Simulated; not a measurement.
Could Cs₂PtC₂ exist in this structure?

Plane-wave DFT with scalar-relativistic PAW potentials. The crystal relaxes under PBEsol to P-3m1 with a = 5.583 Å, c = 5.205 Å, 28.10 Å³/atom. No spin polarisation.

```cif
data_structure
_symmetry_space_group_name_H-M 'P-3m1'
_symmetry_Int_Tables_number 164
_cell_length_a 5.5833
_cell_length_b 5.5833
_cell_length_c 5.2051
_cell_angle_alpha 90.000
_cell_angle_beta 90.000
_cell_angle_gamma 120.000
_cell_volume 140.52
loop_
_atom_site_label
_atom_site_type_symbol
_atom_site_symmetry_multiplicity
_atom_site_Wyckoff_symbol
_atom_site_fract_x
_atom_site_fract_y
_atom_site_fract_z
_atom_site_occupancy
Cs1 Cs 2 d 0.33333 0.66667 0.27039 1
Pt1 Pt 1 a 0.00000 0.00000 0.00000 1
C1 C 2 c 0.00000 0.00000 0.37776 1
```

Q: Test it against the elements, against displacements at the zone centre and against strain.

A:
- Energy over the elements: -0.038 eV/atom (PBEsol, standard states in the same functional, gases uncorrected)
- Optical modes at Γ: all 12 real, 27 to 1820 cm⁻¹ (PBEsol, without the LO-TO term)
- Least eigenvalue of the elastic tensor: 4 GPa (PBEsol)

It passes all three tests. So it is a local minimum against everything tried and bound against the elements. Modes at other wave vectors, other structures and decomposition into other compounds weren't tested here.

Spin–orbit coupling is left out, which can shift energies with elements as heavy as these.

Cost: 6 timed runs behind this took 0.39 s to 11 min of wall time each (median 34 s), on 2 to 4 threads of Intel Xeon at 2.5 GHz (Skylake/Cascade Lake), where recorded. For example: PBEsol cell relaxation (5 atoms), 65 s on 2 threads; PBEsol elastic-constant run (5 atoms), 5.7 min on 2 threads; PBEsol phonon run, 11 min on 2 threads. The times give a sense of scale, and aren't a controlled comparison. Some hosts were shared, and the program was a development build.
